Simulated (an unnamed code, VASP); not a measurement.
Given: the input of a run of the unnamed code on SiNi.

File input.yaml:

```yaml
crystal:
  lattice:
    - [2.9814957675, 0.0, 0.0]
    - [0.0, 3.3234926684, 0.0]
    - [0.0, 0.0, 4.7389991708]
  atoms:
    - { symbol: Ni, position: [0.5, 0.5, 0.34249559], spin: 1.0 }
    - { symbol: Ni, position: [0.0, 0.0, 0.65750441], spin: 1.0 }
    - { symbol: Si, position: [0.5, 0.5, 0.84314316] }
    - { symbol: Si, position: [0.0, 0.0, 0.15685684] }
hamiltonian:
  xc: pbe
  pseudopotentials: { kind: paw }
magnetization:
  spin_polarized: true
kpoints:
  mp_grid: { grid: [9, 8, 6] }
scf:
  occupations: { method: fermi_dirac, width: 0.05 }
output:
  forces: true
  stress: true
  eigenvalues: true
```

Potentials or basis: unnamed-code PAW.

The run is started by

```console
$ dft run input.yaml --threads 1 --pin off --max-ram 3584MiB --backend cpu --events-out ev --progress --plain --runs-dir out
```

Task: Set up the same calculation for VASP 6.6.1. Potentials there: VASP PAW PBE potentials, release 64 (Ni, Si).

Result: As run (the cutoff follows the program's own potentials):

INCAR

```
ALGO     = Normal         # electronic algorithm
EDIFF    = 1E-7           # SCF threshold, eV
ENCUT    = 520            # plane-wave cutoff, eV
GGA      = PE             # functional
ISIF     = 2              # what is computed and relaxed
ISMEAR   = -1             # smearing method
ISPIN    = 2              # spin polarisation
LASPH    = True           # aspherical terms in the spheres
LCHARG   = False          # write CHGCAR
LMAXMIX  = 4              # l up to which the mixer works
LORBIT   = 11             # projections on sites
LREAL    = False          # projectors in reciprocal space
LWAVE    = False          # write WAVECAR
MAGMOM   = 1 1 0 0        # initial moments
NBANDS   = 26             # bands
NELM     = 120            # most SCF steps
PREC     = Accurate       # precision mode
SIGMA    = 0.05           # smearing width, eV
```

KPOINTS

```
k-points
0
Gamma
  9 8 6
```

File POSCAR:

```
SiNi
1.0
    2.9814957675      0.0000000000      0.0000000000
    0.0000000000      3.3234926684      0.0000000000
    0.0000000000      0.0000000000      4.7389991708
Ni Si
2 2
Direct
    0.5000000000      0.5000000000      0.3424955900
    0.0000000000      0.0000000000      0.6575044100
    0.5000000000      0.5000000000      0.8431431600
    0.0000000000      0.0000000000      0.1568568400
```

Potentials or basis: VASP PAW PBE potentials, release 64 (Ni, Si).

Launch:

```sh
$ cat potpaw_PBE.64/Ni/POTCAR potpaw_PBE.64/Si/POTCAR > POTCAR
$ mpirun -np 1 vasp_std > vasp.out
```

Both were run:

|  | VASP | unnamed code | unnamed code less VASP |
| --- | --- | --- | --- |
| gap on the k mesh at the Fermi level (eV) | none | none | - |
| pressure (GPa) | -0.9 | -0.9 | -0.08 |
| largest component of the traceless stress (GPa) | 1.40 | 1.58 | +0.177 |
| rms of the force components (eV/Å) | 0.028 | 0.031 | +0.0031 |
| net moment per atom (μB) | 0.00 | 0.00 | 0.000 |

Atom by atom the forces differ by 0.003 eV/Å (rms over components). A gap of «none» marks a metal or a gap that the smearing closes. The two sets of potentials don't hold the same shells in valence.

Caveats: the starting moments weren't kept (unnamed code).

How long it took:

|  | unnamed code | VASP |
| --- | --- | --- |
| wall time | 16 s | not given |
| run on | 1 thread | 1 core |
| processor | Intel Xeon at 2.3 GHz | Intel Xeon Platinum 8488C (Sapphire Rapids) |
| launch command | `dft run input.yaml --threads 1 --pin off --max-ram 3584MiB --backend cpu --events-out ev --progress --plain --runs-dir out` | `mpirun -np 1 vasp_std > vasp.out` |

Each time is that of a single run on a host shared with other jobs, which can slow it. A run may also have computed things that aren't shown. The unnamed code was a development build.
